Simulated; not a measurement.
The system is LaSb.

```
CELL_PARAMETERS angstrom
0.00000 3.24500 3.24500
3.24500 0.00000 3.24500
3.24500 3.24500 0.00000
ATOMIC_POSITIONS crystal
La 0.00000 0.00000 0.00000
Sb 0.50000 0.50000 0.50000
```

Base run:

- Program: an electronic-structure code
- Functional: PBEsol
- Potentials or basis: built-in PAW
- Cutoff: 420 eV (not typed: the program's choice for these potentials)
- k mesh: 7 × 7 × 7
- Occupations: fermi-dirac, width 0.05 eV
- Spin: no spin polarisation

Its results: band gap on the k mesh none (metal or under the smearing width); pressure -0.9 GPa.

Task: The run is repeated on the same cell with these changes: functional from PBEsol to r2SCAN; cutoff from 420 eV (not typed: the program's choice for these potentials) to 500 eV (not typed: the program's choice for these potentials). What comes out?

Result: Band gap on the k mesh none (metal or under the smearing width); pressure 2.0 GPa.

Caveats: spin-orbit coupling is left out, which moves the levels of the heavy elements; the PAW data sets come from PBE, with cores solved anew for the run's functional, which leaves a small shift of forces and pressure; the magnetic or orbital state may not be the lowest (some runs).

Wall-clock times with 2 atoms in the input: PBEsol band structure, 2.4 s on 2 threads of Intel Xeon Platinum 8488C (Sapphire Rapids); r2SCAN band structure, 22 s on 2 threads of AMD EPYC 7571. This isn't a like-for-like benchmark. The hosts were shared with other jobs. The program was a development build.
